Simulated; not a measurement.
The system is YTe.

```xyz
2
Lattice="0.0000 3.0400 3.0400 3.0400 0.0000 3.0400 3.0400 3.0400 0.0000" Properties=species:S:1:pos:R:3 pbc="T T T"
Te    0.0000    0.0000    0.0000
Y     3.0400    3.0400    3.0400
```

| Property | Result |
| --- | --- |
| Program | unnamed code |
| Task | single point |
| Functional | PBEsol |
| Potentials or basis | all-electron LAPW, scalar-relativistic |
| Cutoff | 188 eV (chosen from the basis error) |
| Basis error allowed | 0.001 eV/atom |
| k mesh | 8 × 8 × 8 |
| Occupations | fermi-dirac, width 0.05 eV |
| Spin | no spin polarisation |

On this cell: pressure 0.1 GPa; largest force zero by symmetry; band gap on the k mesh none (metal or under the smearing width).

The same run follows on a disturbed copy (atoms moved at random, drawn with an rms of 0.05 Å):

```
CELL_PARAMETERS angstrom
0.00000 3.04000 3.04000
3.04000 0.00000 3.04000
3.04000 3.04000 0.00000
ATOMIC_POSITIONS crystal
Te 0.01398 0.99620 0.98413
Y 0.49002 0.49989 0.51161
```

Question: What changes?

Answer: The energy (extrapolated to zero smearing) moves by +19.6 meV/atom; pressure 0.4 GPa; largest force 0.693 eV/Å; band gap on the k mesh none (metal or under the smearing width).

Forces on the atoms (eV/Å):
```
Te   0.582  0.063 -0.370
Y   -0.582 -0.063  0.370
```

Stress tensor (GPa, compression positive):
```
 0.89 -0.02  0.13
-0.02  0.01  0.01
 0.13  0.01  0.37
```

Of two timed runs behind this (PBEsol single point; inputs of 2 atoms), the shorter took 10 s of wall time and the longer 83 s, on one thread of AMD EPYC 7R13 (Zen 3). Launch command: `dft run input.yaml --threads 1 --pin off --max-ram 3072MiB --backend cpu --events-out ev --progress --plain --runs-dir out`. The hosts were shared, so the times are rough. The program was a development build.
